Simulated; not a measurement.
# MoH₂O₄: 97Mo NMR of the central transition

Cell: a Materials Project structure (computed, not necessarily an observed phase), atoms as given.

Space group P-1 (No. 2); a = 3.6911, b = 6.4619, c = 7.4340 Å, α = 64.57°, β = 80.15°, γ = 76.46°.

| site | Wyckoff | site symmetry | x | y | z |
| --- | --- | --- | --- | --- | --- |
| H1 | 2i | 1 | 0.4831 | 0.7292 | 0.8175 |
| H3 | 2i | 1 | 0.2319 | 0.1779 | 0.3662 |
| Mo | 2i | 1 | 0.2546 | 0.6623 | 0.2928 |
| O7 | 2i | 1 | 0.3163 | 0.7568 | 0.0405 |
| O9 | 2i | 1 | 0.2350 | 0.4304 | 0.6298 |
| O11 | 2i | 1 | 0.1294 | 0.9110 | 0.3304 |
| O13 | 2i | 1 | 0.3955 | 0.2925 | 0.3030 |

One atom of each set is listed.

All values are calculated (DFT, PBE, plane waves and PAW, scalar-relativistic, 420 eV cutoff, Γ-centred 6×4×3 k-points, Fermi–Dirac smearing 0.02 eV), not measured.

97Mo has I = 5/2 and Q = 255.0 mb (Pyykkö 2018); at 14.1 T its Larmor frequency is ν₀ = 40.1 MHz (from the bare nuclear moment; shielding lowers the observed one by a per cent or two). Only the quadrupole interaction is simulated: positions count from each site's isotropic chemical shift, and shift anisotropy, dipolar and J coupling are left out.

(1) Simulate the second-order pattern (static powder, Gaussian broadening 70 kHz) of site Mo (4 O at 1.69–1.95 Å; also 2 O at 2.29–2.30 Å).

## Answers

(1) The calculation gives C_Q = -42.6 MHz and η = 0.66, so ν_Q = 6.39 MHz and the centre of gravity lies at -7732 ppm (-310 kHz).

```json
{"offset (kHz)": "-1623.6", "height": "0"}
{"offset (kHz)": "-1514.7", "height": "13"}
{"offset (kHz)": "-1405.8", "height": "36"}
{"offset (kHz)": "-1296.8", "height": "38"}
{"offset (kHz)": "-1187.9", "height": "40"}
{"offset (kHz)": "-1079.0", "height": "42"}
{"offset (kHz)": "-970.1", "height": "45"}
{"offset (kHz)": "-861.2", "height": "48"}
{"offset (kHz)": "-752.3", "height": "52"}
{"offset (kHz)": "-643.4", "height": "57"}
{"offset (kHz)": "-534.5", "height": "64"}
{"offset (kHz)": "-425.6", "height": "77"}
{"offset (kHz)": "-316.6", "height": "100"}
{"offset (kHz)": "-207.7", "height": "84"}
{"offset (kHz)": "-98.8", "height": "77"}
{"offset (kHz)": "10.1", "height": "77"}
{"offset (kHz)": "119.0", "height": "73"}
{"offset (kHz)": "227.9", "height": "98"}
{"offset (kHz)": "336.8", "height": "64"}
{"offset (kHz)": "445.7", "height": "41"}
{"offset (kHz)": "554.6", "height": "36"}
{"offset (kHz)": "663.5", "height": "32"}
{"offset (kHz)": "772.5", "height": "11"}
{"offset (kHz)": "881.4", "height": "0"}
```

With ν_Q/ν₀ up to 0.16, terms beyond second order are no longer negligible.

At this cell the PBE pressure is 5 GPa, so with PBE the cell would grow if it were relaxed. The entry's cell may itself be off. The largest force is 0.8 eV/Å, so the atoms aren't at the calculated equilibrium and relaxing them would move these values. Without spin–orbit coupling (the program notes it for Mo) the gradients can shift by some per cent, and by up to a factor of two, as the program warns.

Hardware: 1 thread of Arm Neoverse V1 (aarch64; 8 cores open to the job, memory cap 2.5 GiB, no GPU), a shared host with a load of 0.2 a core. Wall time 27 s, CPU time 26 s, peak memory 0.51 GiB.
